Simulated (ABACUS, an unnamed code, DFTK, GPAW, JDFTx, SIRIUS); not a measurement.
## PtS: programs and potentials compared

```xyz
4
Lattice="3.4945 0.0000 0.0000 0.0000 3.4945 0.0000 0.0000 0.0000 6.1163" Properties=species:S:1:pos:R:3 pbc="T T T"
Pt    0.0000    1.7472    0.0000
Pt    1.7472    0.0000    3.0581
S     0.0000    0.0000    1.5291
S     0.0000    0.0000    4.5872
```

The cell comes from a database or a generator and needn't be the stable form of this composition.

Alike in all runs: task single point; functional PBEsol; k mesh 8 × 8 × 5; occupations fermi-dirac, width 0.05 eV; no spin polarisation; no spin-orbit coupling. Pressure is positive in compression and, in plane waves, holds the error of the finite cutoff.

```
                                        program and potentials  plane-wave cutoff (eV)                                    notes  pressure (GPa)
   ABACUS, PseudoDojo NC SR 0.4.1 PBEsol standard, plane waves                    1143  12 valence electrons an atom on average           -3.16
SIRIUS, PseudoDojo 0.4.1 PBEsol standard (scalar relativistic)                    1152  12 valence electrons an atom on average           -3.15
            DFTK, PseudoDojo SR PBEsol 0.4.1 standard (PBEsol)                    1143  12 valence electrons an atom on average           -3.15
             GPAW, PAW data sets generated for this functional                     600  11 valence electrons an atom on average           -2.83
               unnamed, all-electron LAPW, scalar-relativistic                       -                                        -           -2.97
JDFTx, PseudoDojo-SR-PBEsol-0.4.1-standard with smoothed tails                    1143  12 valence electrons an atom on average           -3.15
```

The pressure spans -3.16 (ABACUS, PseudoDojo NC SR 0.4.1 PBEsol standard, plane waves) to -2.83 GPa (GPAW, PAW data sets generated for this functional), with all-electron results at -2.97.

Differences between rows come from potentials, basis sets and numerical settings, since the functional is the same but for its coding. Runs on potential files found faulty are left out.

Wall times with 4 atoms in the input: PBEsol single point in the unnamed code, 54 s on 2 threads. The hosts were shared, and the unnamed code was a development build.
